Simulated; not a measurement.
# CdAs2: equation of state with PBE

The system is CdAs2.

```
Cd As
1.0
    -4.01906    4.01906    2.36282
     4.01906   -4.01906    2.36282
     4.01906    4.01906   -2.36282
Cd As
2 4
Cartesian
  0.0000 0.0000 0.0000
  0.0000 4.0191 1.1814
  2.0095 0.4960 1.7721
  0.4960 2.0095 2.9535
  2.0095 3.5231 -0.5907
  3.5231 2.0095 0.5907
```

The cell is a database's computed one.

| Quantity | Value |
| --- | --- |
| Program | unnamed code |
| Task | equation of state |
| Functional | PBE |
| Potentials or basis | built-in PAW |
| Cutoff | 420 eV |
| Density cutoff | 1680 eV |
| k mesh | 7 × 7 × 7 |
| Occupations | fermi-dirac, width 0.05 eV |
| Spin | no spin polarisation |

```
Equilibrium volume                        : 26.24 Å³/atom
Bulk modulus at fixed shape and positions : 52 GPa
Pressure derivative of the bulk modulus   : 4.7
```

Energy against volume, from the lowest point:
| volume (Å³/atom) | energy (meV/atom) |
| --- | --- |
| 23.917 | 39.22 |
| 24.426 | 22.87 |
| 24.935 | 11.24 |
| 25.444 | 3.84 |
| 25.953 | 0.22 |
| 26.462 | 0.00 |
| 26.971 | 2.81 |

All runs of the series together: 2.3 min on 2 threads of Intel(R) Xeon(R) Processor @ 2.70GHz, on a shared host.

Caveat: the cell was scaled at fixed shape and fractional positions, which overstates the stiffness of a crystal with free parameters, most of all of layers and chains.
